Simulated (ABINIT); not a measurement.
# HfS (P-6m2) in ABINIT: single point with PBE

Aim: the single point of HfS with PBE.

All numbers are computed with ABINIT 10.8.3 (patched build); they aren't measurements. Logs are shortened: lines on timing, memory, paths and dates and some standing lists are left out, and cuts for length are marked. The log counts tension as positive stress, the text compression.

**1. Starting point**

The structure is hexagonal, space group P-6m2 (No. 187). The conventional cell has a = 3.385 Å, b = 3.385 Å, c = 3.429 Å, α = 90.00°, β = 90.00°, γ = 120.00°. Hf (site symmetry -6m2) is surrounded by 6 S at 2.60 Å. Around S (site symmetry -6m2) lie 6 Hf at 2.60 Å.

The cell comes from a database or a generator and needn't be the stable form of this composition.

**2. Single point, PBE**

Contents of run.abi:

```
# Pseudopotentials
pp_dirpath "./"
pseudos "Hf.upf, S.upf"

# Structure
acell 6.3970933118 6.3970933117 6.4803167811
rprim
     1.0000000000     0.0000000000     0.0000000000
    -0.5000000000     0.8660254038     0.0000000000
     0.0000000000     0.0000000000     1.0000000000
ntypat 2
znucl 72 16
natom 2
typat 1 2
xred
     0.0000000000     0.0000000000     0.0000000000
     0.6666666667     0.3333333333     0.5000000000

# Plane-wave basis
ecut 707.496042 eV

# k points
kptopt 1
ngkpt 7 7 6
nshiftk 1
shiftk 0.0 0.0 0.0

# Exchange and correlation
ixc 11

# Bands and occupations
nband 13
occopt 3
tsmear 0.05 eV

# SCF cycle
nstep 100
tolvrs 1.0e-10

# Output
iomode 3
prtwf 0
prtden 0
prteig 0
prtebands 0
enunit 2
```

Potentials or basis: PseudoDojo NC SR PBE v0.4.1 standard.

Launch:

```sh
$ mpirun --bind-to none -np 4 abinit run.abi > log 2>&1
```

run.abo:

```text
.Version 10.8.3 of ABINIT
 Symmetries : space group P-6 m 2 (#187); Bravais hP (primitive hexag.)
================================================================================
 Values of the parameters that define the memory need of the present run
     intxc =       0    ionmov =       0      iscf =       7    lmnmax =       8
     lnmax =       8     mgfft =      30  mpssoang =       4    mqgrid =    3001
     natom =       2  nloc_mem =       1    nspden =       1   nspinor =       1
    nsppol =       1      nsym =      12    n1xccc =    2501    ntypat =       2
    occopt =       3   xclevel =       2
       mpw =        1481          nfft =       27000          nkpt =          32
================================================================================
================================================================================

--------------------------------------------------------------------------------
------------- Echo of variables that govern the present computation ------------
--------------------------------------------------------------------------------
 -outvars: echo values of preprocessed input variables --------
            acell      6.3970933118E+00  6.3970933117E+00  6.4803167811E+00 Bohr
              amu      1.78490000E+02  3.20660000E+01
             ecut      2.60000000E+01 Hartree
           enunit           2
              ixc          11
         kptrlatt        7    0    0      0    7    0      0    0    6
          kptrlen      3.88819007E+01
            natom           2
            nband          13
            ngfft          30      30      30
             nkpt          32
            nstep         100
             nsym          12
           ntypat           2
           occopt           3
           prtden           0
        prtebands           0
           prteig           0
            prtwf           0
            rprim      1.0000000000E+00  0.0000000000E+00  0.0000000000E+00
                      -5.0000000000E-01  8.6602540380E-01  0.0000000000E+00
                       0.0000000000E+00  0.0000000000E+00  1.0000000000E+00
          spgroup         187
           tolvrs      1.00000000E-10
           tsmear      1.83746611E-03 Hartree
            typat      1  2
           xangst      0.0000000000E+00  0.0000000000E+00  0.0000000000E+00
                       1.6925979972E+00  9.7722190929E-01  1.7146179788E+00
            xcart      0.0000000000E+00  0.0000000000E+00  0.0000000000E+00
                       3.1985466559E+00  1.8466817728E+00  3.2401583905E+00
             xred      0.0000000000E+00  0.0000000000E+00  0.0000000000E+00
                       6.6666666667E-01  3.3333333333E-01  5.0000000000E-01
            znucl       72.00000   16.00000

================================================================================

 chkinp: Checking input parameters for consistency.

================================================================================
== DATASET  1 ==================================================================

--- !DatasetInfo
iteration_state: {dtset: 1, }
dimensions: {natom: 2, nkpt: 32, mband: 13, nsppol: 1, nspinor: 1, nspden: 1, mpw: 1481, }
cutoff_energies: {ecut:  26.0, pawecutdg:  -1.0, }
electrons: {nelect:   1.80000000E+01, charge:   0.00000000E+00, occopt:   3.00000000E+00, tsmear:   1.83746611E-03, }
meta: {optdriver: 0, ionmov: 0, optcell: 0, iscf: 7, paral_kgb: 0, }
...

 Exchange-correlation functional for the present dataset will be:
  GGA: Perdew-Burke-Ernzerhof functional - ixc=11
  J.P.Perdew, K.Burke, M.Ernzerhof, PRL 77, 3865 (1996)

 Real(R)+Recip(G) space primitive vectors, cartesian coordinates (Bohr,Bohr^-1):
 R(1)=  6.3970933  0.0000000  0.0000000  G(1)=  0.1563210  0.0902520  0.0000000
 R(2)= -3.1985467  5.5400453  0.0000000  G(2)=  0.0000000  0.1805039  0.0000000
 R(3)=  0.0000000  0.0000000  6.4803168  G(3)=  0.0000000  0.0000000  0.1543134
 Unit cell volume ucvol=  2.2966364E+02 bohr^3
 Angles (23,13,12)=  9.00000000E+01  9.00000000E+01  1.20000000E+02 degrees

 getcut: wavevector=  0.0000  0.0000  0.0000  ngfft=  30  30  30
         ecut(hartree)=     26.000   => boxcut(ratio)=   2.01685

--- Pseudopotential description ------------------------------------------------
- pspini: atom type   1  psp file is ./Hf.upf
12 -101130 3 -1 1656                          pspcod,pspxc,lmax,lloc,mmax
     nproj     2     2     2     2

- pspini: atom type   2  psp file is ./S.upf
12 -101130 2 -1 1146                          pspcod,pspxc,lmax,lloc,mmax
     nproj     2     2     2     0

   5.57325140E+02                                ecore*ucvol(ha*bohr**3)
--------------------------------------------------------------------------------

================================================================================

--- !BeginCycle
iteration_state: {dtset: 1, }
solver: {iscf: 7, nstep: 100, nline: 4, wfoptalg: 0, }
tolerances: {tolvrs: 1.00E-10, }
...

     iter   Etot(hartree)      deltaE(h)  residm     vres2
 ETOT  1  -67.535022412646    -6.754E+01 7.773E-02 2.224E+01
 ETOT  2  -67.557707525236    -2.269E-02 3.665E-02 7.185E+00
 ETOT  3  -67.559708469906    -2.001E-03 4.042E-03 7.778E-03
 ETOT  4  -67.559711581875    -3.112E-06 2.811E-03 3.760E-04
 ETOT  5  -67.559711656565    -7.469E-08 3.952E-03 2.895E-05
 ETOT  6  -67.559711662233    -5.668E-09 9.555E-04 3.267E-07
 ETOT  7  -67.559711662302    -6.948E-11 1.705E-03 2.498E-09
 ETOT  8  -67.559711662302     3.126E-13 4.295E-04 1.431E-11

 At SCF step    8       vres2   =  1.43E-11 < tolvrs=  1.00E-10 =>converged.

 Cartesian components of stress tensor (hartree/bohr^3)
  sigma(1 1)= -6.93993758E-05  sigma(3 2)=  0.00000000E+00
  sigma(2 2)= -6.93993758E-05  sigma(3 1)=  0.00000000E+00
  sigma(3 3)= -7.76692652E-05  sigma(2 1)= -9.47367555E-14

--- !ResultsGS
iteration_state: {dtset: 1, }
comment   : Summary of ground state results
lattice_vectors:
- [  6.3970933,   0.0000000,   0.0000000, ]
- [ -3.1985467,   5.5400453,   0.0000000, ]
- [  0.0000000,   0.0000000,   6.4803168, ]
lattice_lengths: [   6.39709,    6.39709,    6.48032, ]
lattice_angles: [ 90.000,  90.000, 120.000, ] # degrees, (23, 13, 12)
lattice_volume:   2.2966364E+02
convergence: {deltae:  3.126E-13, res2:  1.431E-11, residm:  4.295E-04, diffor: null, }
etotal    :  -6.75597117E+01
entropy   :   0.00000000E+00
fermie    :   4.26675500E-01
cartesian_stress_tensor: # hartree/bohr^3
- [ -6.93993758E-05,  -9.47367555E-14,   0.00000000E+00, ]
- [ -9.47367555E-14,  -6.93993758E-05,   0.00000000E+00, ]
- [  0.00000000E+00,   0.00000000E+00,  -7.76692652E-05, ]
pressure_GPa:   2.1229E+00
xred      :
- [  0.0000E+00,   0.0000E+00,   0.0000E+00, Hf]
- [  6.6667E-01,   3.3333E-01,   5.0000E-01,  S]
cartesian_forces: # hartree/bohr
- [  8.41833968E-29,  -7.59784027E-40,  -0.00000000E+00, ]
- [ -8.41833968E-29,   7.59784027E-40,  -0.00000000E+00, ]
force_length_stats: {min:   8.41833968E-29, max:   8.41833968E-29, mean:   8.41833968E-29, }
...

 Integrated electronic density in atomic spheres:
 ------------------------------------------------
 Atom  Sphere_radius  Integrated_density
    1        2.00000          8.43155873
    2        2.00000          4.01513154
================================================================================

 ----iterations are completed or convergence reached----

 Mean square residual over all n,k,spin=   38.516E-07; max=  42.954E-05
 reduced coordinates (array xred) for    2 atoms
       0.000000000000      0.000000000000      0.000000000000
       0.666666666667      0.333333333333      0.500000000000
 rms dE/dt=  6.5956E-28; max dE/dt=  1.0771E-27; dE/dt below (all hartree)
    1      -0.000000000000      0.000000000000      0.000000000000
    2       0.000000000000      0.000000000000      0.000000000000

 cartesian coordinates (angstrom) at end:
    1      0.00000000000000     0.00000000000000     0.00000000000000
    2      1.69259799717282     0.97722190929474     1.71461797883199

 cartesian forces (hartree/bohr) at end:
    1      0.00000000000000    -0.00000000000000    -0.00000000000000
    2     -0.00000000000000     0.00000000000000    -0.00000000000000
 frms,max,avg= 4.8603307E-29 8.4183397E-29   0.000E+00  0.000E+00  0.000E+00 h/b

 cartesian forces (eV/Angstrom) at end:
    1      0.00000000000000    -0.00000000000000    -0.00000000000000
    2     -0.00000000000000     0.00000000000000    -0.00000000000000
 frms,max,avg= 2.4992825E-27 4.3288843E-27   0.000E+00  0.000E+00  0.000E+00 e/A
 length scales=  6.397093311800  6.397093311700  6.480316781100 bohr
              =  3.385195994328  3.385195994275  3.429235957664 angstroms
 Fermi (or HOMO) energy (hartree) =   0.42668   Average Vxc (hartree)=  -0.44080
 Eigenvalues (hartree) for nkpt=  32  k points:
 kpt#   1, nband= 13, wtk=  0.00340, kpt=  0.0000  0.0000  0.0000 (reduced coord)
  -1.87833   -0.72929   -0.71994   -0.71994   -0.17734    0.27457    0.27457    0.28165
   0.30864    0.48020    0.51828    0.51831    0.53168
      occupation numbers for kpt#   1
   2.00000    2.00000    2.00000    2.00000    2.00000    2.00000    2.00000    2.00000
   2.00000    0.00000    0.00000    0.00000    0.00000
 prteigrs : prtvol=0 or 1, do not print more k-points.

 Fermi (or HOMO) energy (eV) =  11.61043   Average Vxc (eV)= -11.99471
 Eigenvalues (   eV  ) for nkpt=  32  k points:
 kpt#   1, nband= 13, wtk=  0.00340, kpt=  0.0000  0.0000  0.0000 (reduced coord)
 -51.11185  -19.84500  -19.59060  -19.59060   -4.82556    7.47145    7.47145    7.66419
   8.39859   13.06704   14.10313   14.10394   14.46775
 prteigrs : prtvol=0 or 1, do not print more k-points.

--- !EnergyTerms
iteration_state     : {dtset: 1, }
comment             : Components of total free energy in Hartree
kinetic             :  1.85455257269397E+01
hartree             :  7.97329021453405E+00
xc                  : -1.75453052339345E+01
Ewald energy        : -5.04323222722907E+01
psp_core            :  2.42670170222231E+00
local_psp           : -3.27317273706048E+01
non_local_psp       :  4.20424808008153E+00
internal            : -6.75595891530525E+01
'-kT*entropy'       : -1.22509249388377E-04
total_energy        : -6.75597116623019E+01
total_energy_eV     : -1.83839340871000E+03
band_energy         : -6.35151903053246E+00
...

 Cartesian components of stress tensor (hartree/bohr^3)
  sigma(1 1)= -6.93993758E-05  sigma(3 2)=  0.00000000E+00
  sigma(2 2)= -6.93993758E-05  sigma(3 1)=  0.00000000E+00
  sigma(3 3)= -7.76692652E-05  sigma(2 1)= -9.47367555E-14

-Cartesian components of stress tensor (GPa)         [Pressure=  2.1229E+00 GPa]
- sigma(1 1)= -2.04180013E+00  sigma(3 2)=  0.00000000E+00
- sigma(2 2)= -2.04180013E+00  sigma(3 1)=  0.00000000E+00
- sigma(3 3)= -2.28510868E+00  sigma(2 1)= -2.78725158E-09

== END DATASET(S) ==============================================================
================================================================================

 -outvars: echo values of variables after computation  --------
            acell      6.3970933118E+00  6.3970933117E+00  6.4803167811E+00 Bohr
           etotal     -6.7559711662E+01
            fcart      8.4183396800E-29 -7.5978402736E-40 -0.0000000000E+00
                      -8.4183396800E-29  7.5978402736E-40 -0.0000000000E+00
            rprim      1.0000000000E+00  0.0000000000E+00  0.0000000000E+00
                      -5.0000000000E-01  8.6602540380E-01  0.0000000000E+00
                       0.0000000000E+00  0.0000000000E+00  1.0000000000E+00
           strten     -6.9399375771E-05 -6.9399375820E-05 -7.7669265212E-05
                       0.0000000000E+00  0.0000000000E+00 -9.4736755463E-14
           xangst      0.0000000000E+00  0.0000000000E+00  0.0000000000E+00
                       1.6925979972E+00  9.7722190929E-01  1.7146179788E+00
             xred      0.0000000000E+00  0.0000000000E+00  0.0000000000E+00
                       6.6666666667E-01  3.3333333333E-01  5.0000000000E-01
 Calculation completed.
```

Run time: 6.2 s. Hardware: 4 MPI ranks of Arm Neoverse V1, shared host; peak memory 0.24 GiB.

Results:

- Free energy: -1838.3934 eV
- Pressure: 2.1 GPa
- Band gap on the k mesh: none (metal or under the smearing width)
- Valence electrons inside the program's atomic spheres: Hf 8.43; S 4.02

Spin-orbit coupling is left out, which matters for the levels of Hf.
